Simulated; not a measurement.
## Two inputs for MnAl12

This input was run with an electronic-structure code:

```yaml
crystal:
  lattice:
    - [-3.70208261, 3.70208261, 3.70208261]
    - [3.70208261, -3.70208261, 3.70208261]
    - [3.70208261, 3.70208261, -3.70208261]
  atoms:
    - { symbol: Mn, position: [0.0, 0.0, 0.0], spin: 4.0 }
    - { symbol: Al, position: [0.30488384, 0.11970564, 0.8148218] }
    - { symbol: Al, position: [0.69511616, 0.88029436, 0.1851782] }
    - { symbol: Al, position: [0.69511616, 0.50993796, 0.8148218] }
    - { symbol: Al, position: [0.30488384, 0.49006204, 0.1851782] }
    - { symbol: Al, position: [0.11970564, 0.8148218, 0.30488384] }
    - { symbol: Al, position: [0.88029436, 0.1851782, 0.69511616] }
    - { symbol: Al, position: [0.50993796, 0.8148218, 0.69511616] }
    - { symbol: Al, position: [0.49006204, 0.1851782, 0.30488384] }
    - { symbol: Al, position: [0.8148218, 0.30488384, 0.11970564] }
    - { symbol: Al, position: [0.1851782, 0.69511616, 0.88029436] }
    - { symbol: Al, position: [0.8148218, 0.69511616, 0.50993796] }
    - { symbol: Al, position: [0.1851782, 0.30488384, 0.49006204] }
magnetization:
  spin_polarized: true
kpoints:
  mp_grid: { grid: [4, 4, 4] }
scf:
  occupations: { method: fermi_dirac, width: 0.05 }
hamiltonian:
  xc: pbe
  pseudopotentials: { kind: paw }
output:
  forces: true
  stress: true
  populations: true
  efg:
    quadrupole_moments_barn: { Mn: 0.33, Al: 0.1466 }
    contact_densities: true
```

```sh
dft run input.yaml --threads 1 --pin off --max-ram 2560MiB --backend cpu --events-out ev --progress --plain --runs-dir out
```

It converged. Of its output the block on the nuclei alone is shown, without the SCF iterations, energies, forces and stress (one atom of each set):

```
--- PAW observables at the nuclei: V_zz in 10²¹ V/m², potentials from the cell's mean, atoms counted from 1 ---
  atom   1  Mn V_zz =    -0.000000   η = 0.0000   by run symmetry: forbidden   C_q = -0.0000 MHz
            electrostatic potential = -3029.127837 V   contact ρ = 87794.215291 e/Å³   contact ρ_s (e/Å³): all electrons +0.000147, valence -0.000274
  atom   2  Al V_zz =    +1.377231   η = 0.9321   by run symmetry: allowed   C_q = +4.8820 MHz
            electrostatic potential = -1230.655921 V   contact ρ = 10085.845567 e/Å³   contact ρ_s (e/Å³): all electrons -0.000004, valence -0.000004
```

Question: Can these gradients be trusted, and how do they compare with a run on standard settings?

Answer: Not as converged values. Against the standard input the change is `kpoints.mp_grid.grid`: [7, 7, 7] → [4, 4, 4]. A site carries the number of its first atom; V_zz in 10²¹ V/m².

```
site  atom  V_zz standard  η standard  V_zz here  η here
  Al     2          -1.34        0.95       1.38    0.93
```

The largest change of V_zz along a kept axis is on Mn (not in the table), by 0.00. The whole tensor moves most on Al, by 0.08 along its most changed direction. On Al the largest principal value lies along another axis in the second run, so the two V_zz can't be compared directly. Sites without a gradient aren't listed. SCF iterations: 13 and 16. In the changed run the k-mesh is coarser than the standard one, so its values aren't converged ones.

On the reference run: The run finds no gap above 0.1 eV (a metal, or nearly one), so the gradients can move by 10 % or more with the k-mesh. The start moments die out, and the run ends without spin.

Of two timed runs behind this (inputs of 13 atoms), the shorter took 19 s of wall time and the longer 44 s, on one thread of Arm Neoverse V1. The hosts were shared with other jobs. The program was a development build.
